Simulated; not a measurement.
La₆ZnSi₂S₁₄ — ³³S NMR of the central transition

Cell: a computed structure from the Materials Project (it need not be an observed phase), atoms as given.

Space group P3 (No. 143); a = 10.3730, c = 5.7759 Å, γ = 120.00°.

| site | Wyckoff | site symmetry | x | y | z |
| --- | --- | --- | --- | --- | --- |
| La1 | 3d | 1 | 0.9772 | 0.5445 | 0.2512 |
| La4 | 3d | 1 | 0.6892 | 0.7889 | 0.7509 |
| Zn | 1b | 3.. | 0.3333 | 0.6667 | 0.4879 |
| Si8 | 1c | 3.. | 0.6667 | 0.3333 | 0.8355 |
| Si9 | 1a | 3.. | 0.0000 | 0.0000 | 0.3372 |
| S10 | 1c | 3.. | 0.6667 | 0.3333 | 0.4712 |
| S11 | 1a | 3.. | 0.0000 | 0.0000 | 0.9724 |
| S12 | 3d | 1 | 0.0902 | 0.5835 | 0.7299 |
| S15 | 3d | 1 | 0.5761 | 0.7479 | 0.2505 |
| S18 | 3d | 1 | 0.8093 | 0.2583 | 0.9768 |
| S21 | 3d | 1 | 0.8580 | 0.0756 | 0.4779 |

One atom of each set is listed.

Method: Kohn–Sham DFT, r2SCAN, plane waves and PAW, scalar-relativistic, 500 eV cutoff, Γ-centred 3×3×5 k-points, Fermi–Dirac smearing 0.02 eV.

³³S has I = 3/2 and Q = -69.40 mb (Pyykkö 2018); at 28.2 T its Larmor frequency is ν₀ = 92.3 MHz. Only the quadrupole interaction is simulated: positions count from each site's isotropic chemical shift, and shift anisotropy, dipolar and J coupling are left out.

(1) Give C_Q, η, the quadrupolar product P_Q = |C_Q|(1 + η²/3)^½, the second-order isotropic shift and the breadth of the pattern (static powder) for each S site.

Results:

(1) 

| site | first shell | C_Q (MHz) | η | P_Q (MHz) | δ_QIS (ppm) | breadth (kHz) |
| --- | --- | --- | --- | --- | --- | --- |
| S10 | 1 Si at 2.10 Å; also 3 La at 3.12 Å | -16.5 | 0.00 | 16.5 | -796 | 382 |
| S11 | 1 Si at 2.11 Å; also 3 La at 3.12 Å | -16.1 | 0.00 | 16.1 | -762 | 366 |
| S12 | 1 Zn at 2.62 Å, 4 La at 2.88–3.18 Å | -6.87 | 0.27 | 6.95 | -142 | 82.6 |
| S15 | 1 Zn at 2.61 Å, 4 La at 2.86–3.07 Å | -6.97 | 0.33 | 7.09 | -148 | 88.7 |
| S18 | 1 Si at 2.15 Å; also 3 La at 2.94–3.07 Å | -17.3 | 0.11 | 17.3 | -879 | 463 |
| S21 | 1 Si at 2.15 Å; also 3 La at 2.93–3.07 Å | -17.3 | 0.08 | 17.3 | -882 | 454 |

δ_QIS = −(ν_Q²/30ν₀²)[I(I+1) − 3/4](1 + η²/3) × 10⁶ ppm with ν_Q = 3|C_Q|/[2I(2I−1)]; it falls as 1/B₀² in ppm, and the breadth as 1/B₀ in kHz.

An axis of threefold or higher order runs through S10 and S11, so V_zz lies along it and η is zero. At S18 and S21 V_zz points along its bond to Si (within 1°) in each case.

The largest force is 0.3 eV/Å, so the atoms aren't at the calculated equilibrium and relaxing them would move these values. Without spin–orbit coupling (the program notes it for La) the gradients can shift by some per cent, and by up to a factor of two, as the program warns.

The run took 2.8 min of wall time (2.8 min of CPU time) and 2.2 GiB at its peak, on 1 thread of Intel Xeon 6975P-C (Granite Rapids) (x86_64; 36 cores open to the job, memory cap 2.5 GiB, no GPU), a shared host with a load of 0.5 a core.
